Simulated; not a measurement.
# One structure, 3 elements: C2O, Sn2O, Pb2O

Plane-wave DFT with scalar-relativistic PAW potentials, cutoff 420 eV, Γ-centred meshes chosen by cell and gap, Gaussian smearing with energies taken to zero width. Every cell was relaxed (cell and atoms) in a run of its own, within the symmetry of its start. Functional: PBEsol.

All members share space group Pn-3m and the same sites; only the element on one set of sites changes (C, Sn, Pb). Members needn't be the stable form of their composition. Energies over the elements, where given, are against the elements' standard states in the same functional (H₂, N₂, O₂ and halogens uncorrected, Hg as a solid). The first member:

Space group Pn-3m:1 (No. 224). a = 3.743 Å, b = 3.743 Å, c = 3.743 Å, α = 90.00°, β = 90.00°, γ = 90.00°
| atom | site | symmetry | x | y | z |
| --- | --- | --- | --- | --- | --- |
| C | 4b | .-3m | 0.2500 | 0.2500 | 0.2500 |
| O | 2a | -43m | 0.0000 | 0.0000 | 0.0000 |

How do size, gap and binding change down the group?

| compound | V (Å³/atom) | a (Å) | energy over elements (eV/atom) |
| --- | --- | --- | --- |
| C2O | 8.74 | 3.743 | 3.456 |
| Sn2O | 22.28 | 5.113 | -0.488 |
| Pb2O | 25.95 | 5.380 | -0.371 |

Over the series the volume grows at each step down the group; all are metallic on the mesh; binding against the elements is strongest for Sn.

Spin-orbit coupling is left out, which matters for the bands of heavy elements. Spin polarisation was left out, and a magnetic state may lie lower. For Tl, Pb and Bi spin-orbit coupling shifts energies too.

Cost: 7 timed runs behind this took 0.39 to 43 s of wall time each (median 16 s), on 1 to 4 threads of Arm Neoverse V1 or Arm Neoverse V2 (where recorded). Launch command of the longest: `dft run input.yaml --threads 2 --pin off --max-ram 6144MiB --backend cpu --events-out ev --progress --plain --runs-dir out`. Some hosts were shared, and the program was a development build.
